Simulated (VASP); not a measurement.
Ti2O: relaxation of cell and atoms with PBE

Ti2O:

```
Ti O
1.0
     2.97700    0.00000    0.00000
    -1.48850    2.57816    0.00000
     0.00000    0.00000    4.81347
Ti O
2 1
Direct
  0.66667 0.33333 0.26700
  0.33333 0.66667 0.73300
  0.00000 0.00000 0.00000
```

```json
{
 "Program": "VASP 6.6.1",
 "Task": "relaxation of cell and atoms",
 "Functional": "PBE",
 "Potentials or basis": "VASP PAW PBE potentials, release 64 (Ti_sv, O)",
 "Cutoff": "520 eV",
 "k mesh": "10 × 10 × 6",
 "Occupations": "gaussian, width 0.1 eV",
 "Spin": "no spin polarisation",
 "Further INCAR settings": "ALGO = Normal; EDIFF = 1e-07; IBRION = 2; POTIM = 0.3; EDIFFG = -0.005; NSW = 60; ISIF = 3"
}
```

```yaml
Relaxed_volume: 12.32 Å³/atom
Relaxed_cell: a = 2.978 Å, b = 2.978 Å, c = 4.814 Å, α = 90.00°, β = 90.00°, γ = 120.00°
Space_group_after_relaxing_to_0.05_Å: P-3m1 (No. 164)
Energy_gained_by_relaxing: 0.0 meV/atom
Ionic_steps: 2
Pressure_after_relaxing: 0.0 GPa
Band_gap_on_the_k_mesh: none (metal or under the smearing width)
```

Final structure:
```xyz
3
Lattice="2.9776 0.0000 0.0000 -1.4888 2.5786 0.0000 0.0000 0.0000 4.8142" Properties=species:S:1:pos:R:3 pbc="T T T"
Ti    1.4888    0.8595    1.2854
Ti    0.0000    1.7191    3.5288
O     0.0000    0.0000    0.0000
```

Levels at points of the mesh, in eV from the Fermi level:
```tsv
k point	band 12	band 13	band 14	band 15	band 16	band 17	band 18	band 19
(0.00, 0.00, 0.00)	-5.95	-3.73	-0.15	0.20	0.54	0.54	1.07	1.07
(0.50, 0.00, 0.00)	-6.38	-2.53	-1.29	-0.53	1.15	1.70	2.72	2.78
(0.00, 0.00, 0.50)	-6.01	-1.82	-1.65	0.14	0.14	1.19	1.88	1.88
(0.50, 0.00, 0.50)	-6.31	-1.59	-1.25	-0.56	-0.31	0.99	2.62	2.83
```

Run time: 27 s on 1 thread of Intel(R) Xeon(R) 6975P-C (Granite Rapids), with other jobs on the host, peak memory 0.18 GiB.

Caveat: semilocal functionals often make such compounds metallic where correlation or magnetic order opens a gap, which also shifts bond lengths.
